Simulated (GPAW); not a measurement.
# TaC (Fm-3m) in GPAW: reference runs

Reference runs on TaC: the cell as given and a disturbed copy.

Everything below comes from runs of GPAW 26.7.0. Logs are shortened: lines on timing, memory, paths and dates and some standing lists are left out, and cuts for length are marked. The log counts tension as positive stress, the text compression.

## 1. The crystal as given

Symmetry: Fm-3m, No. 225, cubic system. The conventional cell has a = 4.446 Å, b = 4.446 Å, c = 4.446 Å, α = 90.00°, β = 90.00°, γ = 90.00°. Ta (site symmetry m-3m) is surrounded by 6 C at 2.22 Å. C (site symmetry m-3m) is surrounded by 6 Ta at 2.22 Å.

## 2. Single point, PBE

Input file run.py:

```python
from ase import Atoms
from ase.dft.bandgap import bandgap
from ase.io import write
from ase.units import Bohr, GPa
from gpaw import GPAW, PW
from gpaw.elf import elf_from_dft_calculation

atoms = Atoms(['Ta', 'C'],
              cell=[[0.0, 2.223, 2.223],
                    [2.223, 0.0, 2.223],
                    [2.223, 2.223, 0.0]],
              scaled_positions=[[0.0, 0.0, 0.0],
                                [0.5, 0.5, 0.5]],
              pbc=True)

calc = GPAW(mode=PW(800),
            xc='PBE',
            kpts={'size': (10, 10, 10), 'gamma': True},
            occupations={'name': 'fermi-dirac', 'width': 0.05},
            nbands=19,
            convergence={'density': 1e-05, 'energy': 1e-05},
            maxiter=150,
            txt='gpaw.txt')
atoms.calc = calc
energy = atoms.get_potential_energy()
forces = atoms.get_forces()
stress = atoms.get_stress()
calc.write('gs.gpw')
write('result.traj', atoms)
print(f'Energy: {energy:.6f} eV')
print('Forces (eV/A):')
print(forces.round(4))
print('Stress (GPa):', (stress / GPa).round(3))
print('Fermi level:', round(calc.get_fermi_level(), 4), 'eV')
print(f'Gap: {bandgap(calc)[0]:.4f} eV, direct: {bandgap(calc, direct=True)[0]:.4f} eV')

# fields on the real-space grid
write('density.cube', atoms, data=calc.get_pseudo_density() * Bohr**3)
write('potential.cube', atoms, data=calc.get_electrostatic_potential())
write('elf.cube', atoms, data=elf_from_dft_calculation(calc).data)
```

Potentials or basis: GPAW PAW data sets (gpaw-data 1.2.1), pw.

On the command line:

```console
> OMP_NUM_THREADS=1 python run.py
```

gpaw.txt:

```text
__  _  _
 | _ |_)|_||  |
 |__||  | ||/\| - 26.7.0

Input parameters:
  mode=PW(ecut=800.0),
  convergence={'density': 1e-05, 'energy': 1e-05},
  kpts=MonkhorstPack(size=(10, 10, 10), gamma=True),
  maxiter=150,
  nbands=19,
  occupations=Occupations(name='fermi-dirac', width=0.05),
  xc=XC(name='PBE')

Diagonalizing LCAO Hamiltonian
Converting LCAO to pw mode

              C

       Ta

Atoms  # Å, Bohr magnetons
|   | symbol |        x |        y |        z |    initial magnetic moments |
|---|--------|----------|----------|----------|-----------------------------|
| 0 |     Ta | 0.000000 | 0.000000 | 0.000000 | ( 0.0000,  0.0000,  0.0000) |
| 1 |      C | 2.223000 | 2.223000 | 2.223000 | ( 0.0000,  0.0000,  0.0000) |

Unit cell  # Å
| periodic |        x |        y |        z |  lengths |    angles |
|----------|----------|----------|----------|----------|-----------|
|      yes | 0.000000 | 2.223000 | 2.223000 | 3.143797 | 60.000000 |
|      yes | 2.223000 | 0.000000 | 2.223000 | 3.143797 | 60.000000 |
|      yes | 2.223000 | 2.223000 | 0.000000 | 3.143797 | 60.000000 |

Number of symmetries: 48
Symmetry operations  # r_c * U_cc + t_c -> r_c
|    | kind |            matrix            |
|----|------|------------------------------|
|  0 |  σ   |  1, 0, 0,  1, 0,-1,  1,-1, 0 |
|  1 |  C2  |  1, 0, 0,  1,-1, 0,  1, 0,-1 |
|  2 |  E   |  1, 0, 0,  0, 1, 0,  0, 0, 1 |
|  3 |  σ   |  1, 0, 0,  0, 0, 1,  0, 1, 0 |
|  4 |  C4  |  1, 0,-1,  1, 0, 0,  1,-1, 0 |
|  5 |  S6  |  1, 0,-1,  1,-1, 0,  1, 0, 0 |
|  6 |  σ   |  1, 0,-1,  0, 1,-1,  0, 0,-1 |
|  7 |  C3  |  1, 0,-1,  0, 0,-1,  0, 1,-1 |
|  8 |  S6  |  1,-1, 0,  1, 0, 0,  1, 0,-1 |
|  9 |  C4  |  1,-1, 0,  1, 0,-1,  1, 0, 0 |
| 10 |  C3  |  1,-1, 0,  0,-1, 1,  0,-1, 0 |
| 11 |  σ   |  1,-1, 0,  0,-1, 0,  0,-1, 1 |
| 12 |  σ   |  0, 1, 0,  1, 0, 0,  0, 0, 1 |
| 13 |  C4  |  0, 1, 0,  0, 1,-1, -1, 1, 0 |
| 14 |  C3  |  0, 1, 0,  0, 0, 1,  1, 0, 0 |
| 15 |  S6  |  0, 1, 0, -1, 1, 0,  0, 1,-1 |
| 16 |  C2  |  0, 1,-1,  1, 0,-1,  0, 0,-1 |
| 17 |  σ   |  0, 1,-1,  0, 1, 0, -1, 1, 0 |
| 18 |  S4  |  0, 1,-1,  0, 0,-1,  1, 0,-1 |
| 19 |  C4  |  0, 1,-1, -1, 1, 0,  0, 1, 0 |
| 20 |  C3  |  0, 0, 1,  1, 0, 0,  0, 1, 0 |
| 21 |  σ   |  0, 0, 1,  0, 1, 0,  1, 0, 0 |
| 22 |  S6  |  0, 0, 1,  0,-1, 1, -1, 0, 1 |
| 23 |  C4  |  0, 0, 1, -1, 0, 1,  0,-1, 1 |
| 24 |  S4  |  0, 0,-1,  1, 0,-1,  0, 1,-1 |
| 25 |  C3  |  0, 0,-1,  0, 1,-1,  1, 0,-1 |
| 26 |  C2  |  0, 0,-1,  0,-1, 0, -1, 0, 0 |
| 27 |  S6  |  0, 0,-1, -1, 0, 0,  0,-1, 0 |
| 28 |  S4  |  0,-1, 1,  1,-1, 0,  0,-1, 0 |
| 29 |  C4  |  0,-1, 1,  0, 0, 1, -1, 0, 1 |
| 30 |  C2  |  0,-1, 1,  0,-1, 0,  1,-1, 0 |
| 31 |  σ   |  0,-1, 1, -1, 0, 1,  0, 0, 1 |
| 32 |  C3  |  0,-1, 0,  1,-1, 0,  0,-1, 1 |
| 33 |  S6  |  0,-1, 0,  0, 0,-1, -1, 0, 0 |
| 34 |  S4  |  0,-1, 0,  0,-1, 1,  1,-1, 0 |
| 35 |  C2  |  0,-1, 0, -1, 0, 0,  0, 0,-1 |
| 36 |  C2  | -1, 1, 0,  0, 1, 0,  0, 1,-1 |
| 37 |  S6  | -1, 1, 0,  0, 1,-1,  0, 1, 0 |
| 38 |  S4  | -1, 1, 0, -1, 0, 1, -1, 0, 0 |
| 39 |  C3  | -1, 1, 0, -1, 0, 0, -1, 0, 1 |
| 40 |  S6  | -1, 0, 1,  0, 0, 1,  0,-1, 1 |
| 41 |  C2  | -1, 0, 1,  0,-1, 1,  0, 0, 1 |
| 42 |  C3  | -1, 0, 1, -1, 1, 0, -1, 0, 0 |
| 43 |  S4  | -1, 0, 1, -1, 0, 0, -1, 1, 0 |
| 44 |  C2  | -1, 0, 0,  0, 0,-1,  0,-1, 0 |
| 45 |  i   | -1, 0, 0,  0,-1, 0,  0, 0,-1 |
| 46 |  σ   | -1, 0, 0, -1, 1, 0, -1, 0, 1 |
| 47 |  C2  | -1, 0, 0, -1, 0, 1, -1, 1, 0 |

BZ-sampling:
  Number of BZ points: 1000
  Number of IBZ points: 47

  Monkhorst-Pack size: [10, 10, 10]
  Monkhorst-Pack shift: [0.05, 0.05, 0.05]

K-points  # in reciprocal-cell coordinates
|     |                                coordinates |     weight |
|-----|--------------------------------------------|------------|
|   0 | (  0.00000000,   0.00000000,   0.00000000) | 0.00100000 |
|   1 | (  0.10000000,   0.10000000,   0.00000000) | 0.00600000 |
|   2 | (  0.10000000,   0.10000000,   0.10000000) | 0.00800000 |
|   3 | (  0.20000000,   0.10000000,   0.10000000) | 0.01200000 |
|   4 | (  0.20000000,   0.20000000,   0.00000000) | 0.00600000 |
|   5 | (  0.20000000,   0.20000000,   0.10000000) | 0.02400000 |
|   6 | (  0.20000000,   0.20000000,   0.20000000) | 0.00800000 |
|   7 | (  0.30000000,   0.20000000,   0.10000000) | 0.02400000 |
|   8 | (  0.30000000,   0.20000000,   0.20000000) | 0.02400000 |
|   9 | (  0.30000000,   0.30000000,   0.00000000) | 0.00600000 |
| ... |                                            |            |
|  46 | (  0.50000000,   0.50000000,   0.50000000) | 0.00400000 |

Plane wave coefficients: 1158
Cutoff: 800.0 eV

Spin-components: 1 (collinear spins)
Bands:           19
Projectors:      11
Spin-degeneracy: 2
Datatype:        complex128

Density:
  Valence electrons: 17.0
  Components: 1
  Grid points: [21 21 21]
  Charge: 0.0  # |e|

Potential:
  Grid points: [21 21 21]

species:
  Ta:
    name:    Tantalum
    Z:       73.0
    valence: 13
    core:    60
    charge:  0.0  # [|e|]
    compensation charges:
      type: gauss
      rc: 0.42  # [Å]
      lmax: 2
    cutoffs:
      filter: 2.36  # [Å]
      core: 3.45  # [Å]
    projectors
    | kind |    occ | energy [eV] | rcut [Å] |
    |------|--------|-------------|----------|
    |   5s |  2.000 |     -72.790 |    1.365 |
    |   6s |  2.000 |      -5.429 |    1.365 |
    |   5p |  6.000 |     -39.427 |    1.349 |
    |   6p |  0.000 |      -1.396 |    1.349 |
    |   5d |  3.000 |      -3.603 |    1.307 |
    |    d |        |      23.609 |    1.307 |

    Using partial waves for Ta as LCAO basis

  C:
    name:    Carbon
    Z:       6.0
    valence: 4
    core:    2
    charge:  0.0  # [|e|]
    compensation charges:
      type: gauss
      rc: 0.20  # [Å]
      lmax: 2
    cutoffs:
      filter: 1.14  # [Å]
      core: 1.14  # [Å]
    projectors
    | kind |    occ | energy [eV] | rcut [Å] |
    |------|--------|-------------|----------|
    |   2s |  2.000 |     -13.751 |    0.635 |
    |   2p |  2.000 |      -5.284 |    0.635 |
    |    s |        |      13.461 |    0.635 |
    |    p |        |      21.927 |    0.635 |
    |    d |        |       0.000 |    0.635 |

    Using partial waves for C as LCAO basis

Reference energy: -425200.069516  # eV

eigensolver:
  PPCG
  Converge bands: occupied
  niter=2

density mixing:
  MSR1-Mixer
  Pratt-step length: 0.05
  Maximum mixing coefficient: 0.75
  Old densities: 10
  SVD Regularization: 0.005
  Good broyden scale: 1.0
  Trust region scale: 1.0
  Backstep threshold: 4.0
  History deletion threshold: 6.0
  Fourier metric: weight=20.0, sigma=0.015

occupation numbers:
  Fermi-Dirac:
    width: 0.0500  # eV

poisson solver:
  ecut: 6400.0  # eV

xc functional:
[... 9 lines left out ...]
|iter     | |      energy | eigst |  dens |
|---------|-|-------------|-------|-------|
|iter:   1| |  -22.320796 | +0.03 |       |
|iter:   2| |  -21.722126 | -2.57 | -0.85 |
|iter:   3| |  -20.268828 | -1.47 | -0.91 |
|iter:   4| |  -20.278448 | -3.26 | -1.70 |
|iter:   5| |  -20.287432 | -3.49 | -1.93 |
|iter:   6| |  -20.287382 | -5.60 | -3.09 |
|iter:   7| |  -20.287381c| -7.10 | -3.74 |
|iter:   8| |  -20.287381c| -7.63c| -4.26 |
|iter:   9| |  -20.287381c| -9.34c| -5.42c|

Converged in 9 steps
Energy contributions relative to reference atoms: (reference = -425200.069516)

Energy contributions:
  Kinetic:          20.845272
  Coulomb:         -21.607272
  Zero:             -0.138518
  External:          0.000000
  Xc:              -19.385670
  Entropy:          -0.002386
  Spinorbit:         0.000000
  ----------------------------
  Free energy:     -20.288574
  Extrapolated:    -20.287381

dipole moment: (-15.958028, -15.958028, -15.958028)  # |e|*Ang

Fermi level: 14.192
Eigenvalues  # (at kpt = [0.000, 0.000, 0.000])
| band index |      eig [eV] | occ [0-2] |
|------------|---------------|-----------|
|          0 |       -54.361 |     2.000 |
|        ... |               |           |
|          3 |       -20.829 |     2.000 |
|          4 |        -0.572 |     2.000 |
|          5 |        12.907 |     2.000 |
|          6 |        12.907 |     2.000 |
|          7 |        12.907 |     2.000 |
|          8 |        13.738 |     2.000 |
[... 8 lines left out ...]
|         17 |        38.187 |     0.000 |
|         18 |        40.845 |     0.000 |

No gap
No difference between direct/indirect transitions

Forces  # eV/Ang
|       x |       y |       z |
|---------|---------|---------|
| 0.00000 | 0.00000 | 0.00000 |  # Ta   0
| 0.00000 | 0.00000 | 0.00000 |  # C    1

Stress tensor  # eV/Ang^3
|         x |         y |         z |
|-----------|-----------|-----------|
| -0.045253 | -0.000000 | -0.000000 |
| -0.000000 | -0.045253 |  0.000000 |
| -0.000000 |  0.000000 | -0.045253 |

# Writing to gs.gpw (mode='')
```

Run time: 25 s. Hardware: 1 thread of Intel Xeon Platinum 8375C at 2.90GHz (Ice Lake), shared host; peak memory 0.16 GiB.

Results:

```yaml
Free_energy: -20.2886 eV
Pressure: 7.3 GPa
Band_gap_on_the_k_mesh: none (metal or under the smearing width)
```

## 3. Single point, PBE (atoms moved at random, drawn with an rms of 0.05 Å)

Edit run.py of step 2 so:

```diff
@@ -3,5 +3,4 @@
 from ase.io import write
-from ase.units import Bohr, GPa
+from ase.units import GPa
 from gpaw import GPAW, PW
-from gpaw.elf import elf_from_dft_calculation
 
@@ -11,4 +10,4 @@
                     [2.223, 2.223, 0.0]],
-              scaled_positions=[[0.0, 0.0, 0.0],
-                                [0.5, 0.5, 0.5]],
+              scaled_positions=[[0.010384, -0.011135, -0.016686],
+                                [0.494763, 0.495465, 0.506553]],
               pbc=True)
@@ -35,6 +34 @@
 print(f'Gap: {bandgap(calc)[0]:.4f} eV, direct: {bandgap(calc, direct=True)[0]:.4f} eV')
-
-# fields on the real-space grid
-write('density.cube', atoms, data=calc.get_pseudo_density() * Bohr**3)
-write('potential.cube', atoms, data=calc.get_electrostatic_potential())
-write('elf.cube', atoms, data=elf_from_dft_calculation(calc).data)
```

Potentials or basis: GPAW PAW data sets (gpaw-data 1.2.1), pw.

On the command line:

```console
> OMP_NUM_THREADS=1 python run.py
```

It took 82 s on 1 thread of AMD EPYC 9R45 (Zen 5), shared host; peak memory 0.45 GiB.

It converged, with:

* Free energy: -20.2541 eV
* Pressure: 8.0 GPa
* Largest force: 0.974 eV/Å
* Band gap on the k mesh: none (metal or under the smearing width)

Forces on the atoms (eV/Å):
```
Ta   0.909  0.224 -0.266
C   -0.909 -0.224  0.266
```

Stress tensor (GPa, compression positive):
```
 9.58 -0.01  0.01
-0.01  7.23  0.00
 0.01  0.00  7.30
```

Levels at points of the mesh, in eV from the Fermi level:
| k point | band 4 | band 5 | band 6 | band 7 | band 8 | band 9 | band 10 | band 11 | band 12 | band 13 |
| --- | --- | --- | --- | --- | --- | --- | --- | --- | --- | --- |
| (0.00, 0.00, 0.00) | -35.00 | -14.75 | -1.53 | -1.49 | -1.28 | -0.73 | -0.26 | -0.17 | 0.79 | 1.07 |
| (0.00, 0.00, 0.50) | -35.08 | -10.35 | -8.65 | -5.43 | -5.43 | 2.79 | 2.81 | 3.80 | 5.43 | 9.98 |
| (0.00, 0.50, 0.00) | -35.08 | -10.33 | -8.67 | -5.42 | -5.40 | 2.78 | 2.80 | 3.79 | 5.37 | 9.89 |
| (0.00, 0.50, 0.50) | -35.26 | -12.66 | -4.55 | -4.52 | -1.72 | -1.70 | 2.72 | 4.17 | 4.17 | 6.92 |
| (0.50, 0.00, 0.00) | -35.08 | -10.34 | -8.66 | -5.43 | -5.41 | 2.79 | 2.81 | 3.79 | 5.39 | 9.93 |
| (0.50, 0.00, 0.50) | -35.26 | -12.66 | -4.59 | -4.56 | -1.75 | -1.61 | 2.75 | 4.18 | 4.18 | 7.07 |
| (0.50, 0.50, 0.00) | -35.26 | -12.66 | -4.59 | -4.56 | -1.75 | -1.61 | 2.75 | 4.18 | 4.18 | 7.06 |
| (0.50, 0.50, 0.50) | -35.08 | -10.34 | -8.67 | -5.43 | -5.41 | 2.79 | 2.80 | 3.79 | 5.39 | 9.92 |
